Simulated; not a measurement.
Space group Cmmm (No. 65). a = 3.366 Å, b = 4.285 Å, c = 4.744 Å, α = 90.00°, β = 90.00°, γ = 90.00°
```csv
atom,site,symmetry,x,y,z
Mg,2c,mmm,0.5000,0.0000,0.5000
W,2a,mmm,0.5000,0.5000,0.0000
```

Equation of state of this MgW structure (not necessarily the ground state), with shape and atoms relaxed at each volume where symmetry leaves them free. It has no gap at any of these volumes. Level of theory: DFT PBE, scalar-relativistic, plane waves, PAW.

Settings: cutoff 420 eV, Γ-centred mesh 10×14×10 on the computed 4-atom cell, Gaussian smearing of 0.10 eV; no spin polarisation.

```
V (Å³/atom) E − E(largest V) (meV/atom) P (GPa)
     16.080                         5.29     9.76
     16.593                       -17.34     4.51
     17.106                       -24.35    -0.01
     17.620                       -17.94    -3.89
     18.133                         0.00    -7.22
```

Question: Fit a third-order Birch–Murnaghan equation to E(V).

Answer: V0 = 17.11 Å³/atom, B0 = 139 GPa, B0' = 4.0.

Spin-orbit coupling is left out, which matters for the bands of heavy elements.

Time and hardware: 5 of the runs behind this (inputs of 4 atoms) took 2.2 to 10 min of wall time each (median 2.9 min), on one thread of Arm Neoverse V1 or Intel Xeon at 2.5 GHz (Skylake/Cascade Lake). The hosts were shared, so the times are rough. The program was a development build.
